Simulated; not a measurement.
A run of the program is set up as follows.

input.yaml

```yaml
crystal:
  lattice:
    - [2.98806613, 0.0, 0.0]
    - [0.0, 2.98806613, 0.0]
    - [0.0, 0.0, 2.98806613]
  atoms:
    - { symbol: Ni, position: [0.0, 0.0, 0.0], spin: 1.5 }
    - { symbol: Ti, position: [0.5, 0.5, 0.5], spin: 1.5 }
hamiltonian:
  xc: pbe
  pseudopotentials: { kind: paw }
magnetization:
  spin_polarized: true
  initial_magnetization: 3.0
  spin_locking: { lock_magnetization: hard }
kpoints:
  mp_grid: { grid: [8, 8, 8] }
scf:
  occupations: { method: fermi_dirac, width: 0.05 }
  lower_state_search: "off"
output:
  forces: true
  stress: true
  eigenvalues: true
```

Potentials or basis: built-in PAW.

Run with:

```sh
$ dft run input.yaml --threads 2 --pin off --max-ram 5632MiB --backend cpu --events-out ev --progress --plain --runs-dir out
```

Task: What does it give for the pressure?

Result: 14.2 GPa.

Caveat: the total moment is fixed, so each spin has its own Fermi level; the thresholds are loose for stress.

Run time: the PBE single point behind this (2 atoms in its input) needed 1.9 s of wall time on 2 threads of Intel Xeon Platinum 8488C (Sapphire Rapids), with a peak memory of 0.34 GiB. The host was shared with other jobs. The program was a development build.
